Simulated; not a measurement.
Structures of SrGa₂: which is lowest?

Plane-wave DFT with scalar-relativistic PAW potentials, cutoff 420 eV, Γ-centred meshes chosen by cell and gap, Gaussian smearing with energies taken to zero width. Every cell was relaxed (cell and atoms) in a run of its own, within the symmetry of its start. Functional: PBEsol.

Relaxed structures (starts from databases or built by putting these elements on another compound's sites):
A. P6/mmm, 3 atoms in the computed cell, a = 4.296 Å, c = 4.695 Å; sites (symmetry × multiplicity) Sr 6/mmm × 1, Ga -6m2 × 2; start: built
B. P4/mmm, 3 atoms in the computed cell, a = 3.268 Å, c = 7.164 Å; sites (symmetry × multiplicity) Ga 4mm × 2, Sr 4/mmm × 1; start: built

**Question.** Rank them by energy. Could pressure change the order?

**Answer.**
| structure | group | E − E(lowest) (meV/atom) | V (Å³/atom) | gap on mesh (eV) |
| --- | --- | --- | --- | --- |
| A | P6/mmm | 0.0 | 25.01 | 0.00 |
| B | P4/mmm | 512 | 25.51 | 0.00 |

A is lowest, 512 meV/atom under B. The lowest is also the densest of these, so pressure wouldn't bring one of the others in at first order. Other structures may lie lower than all of these, and vibrations aren't counted.

Cost: of two timed runs behind this (PBEsol cell relaxation; inputs of 3 atoms), the shorter took 47 s of wall time and the longer 83 s, on one thread of Arm Neoverse V2 (where recorded). Some hosts were shared, and the program was a development build.
